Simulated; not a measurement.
BaO, space group P6_3/mmc, a phonon calculation by linear response

Computed with the program's Python interface.

Input file `POSCAR`:
```text
BaO
1.0
   3.81863346    0.00000000    0.00000000
  -1.90931673    3.30703359    0.00000000
   0.00000000    0.00000000    6.65419919
Ba O
2 2
Direct
   0.33333333    0.66666667    0.25000000
   0.66666667    0.33333333    0.75000000
   0.00000000    0.00000000    0.50000000
   0.00000000    0.00000000    0.00000000
```

`bao_dfpt.py`:
```python
from pathlib import Path
import warnings

import dft as az
from ase.io import read
import numpy as np

warnings.simplefilter("ignore", az.DeckWarning)

atoms = read("POSCAR", format="vasp")
structure = az.Crystal.from_ase(atoms)

base = (
    structure.calculation()
    .functional(az.Functional.LDA)
    .occupations("Fermi-Dirac", width=0.01)
    .kpoints(6, 6, 4)
    .phonons("dfpt", points=[(0, 0, 0), (0.5, 0, 0.5), (0.5, 0.5, 0.5)])
)
result = base.run(runs_dir="runs")
ph = result.phonons

for q in ph.qpoints:
    thz = np.asarray(q.omega_inv_cm) / 33.35641
    print("q = ({:.2f}, {:.2f}, {:.2f})".format(*q.q_frac), np.round(thz, 2) + 0.0, "THz")
```

```console
$ python bao_dfpt.py
RunWarning: eigensolver did not converge (k=9): 1 band(s) unlocked after 20 sweeps at ethr=1.00e-12 eV (lowest unlocked band 19, counted from 0; max residual 7.73e-6 eV among the unlocked bands, 7.73e-6 eV over every band); it also stands for any lines of this kind, at other spin channels or k-points, that are folded [...]
q = (0.00, 0.00, 0.00) [ 0.    0.    0.    2.08  2.08  2.21  3.46  3.46  4.81  5.09  5.09 11.9 ] THz
q = (0.50, 0.00, 0.50) [1.96 1.96 2.41 2.41 4.04 4.04 4.65 4.65 6.67 6.67 8.72 8.72] THz
q = (0.50, 0.50, 0.50) [1.96 1.96 2.41 2.41 4.04 4.04 4.65 4.65 6.67 6.67 8.72 8.72] THz
```
(Warnings from the package without file and line, shortened.)

The cell isn't relaxed first, so the values belong to this volume. No non-analytic term is added, so at the zone centre the longitudinal optical modes of a polar crystal aren't split off. This cell is a computed structure, which may not be the phase found in nature. The structure is taken as given; imaginary modes can come from an unrelaxed or unstable start. The script silences the warnings on its input, which a real study should read. Run time: 120 s on 1 thread of Arm Neoverse V1, on a shared host, peak memory 0.77 GiB.
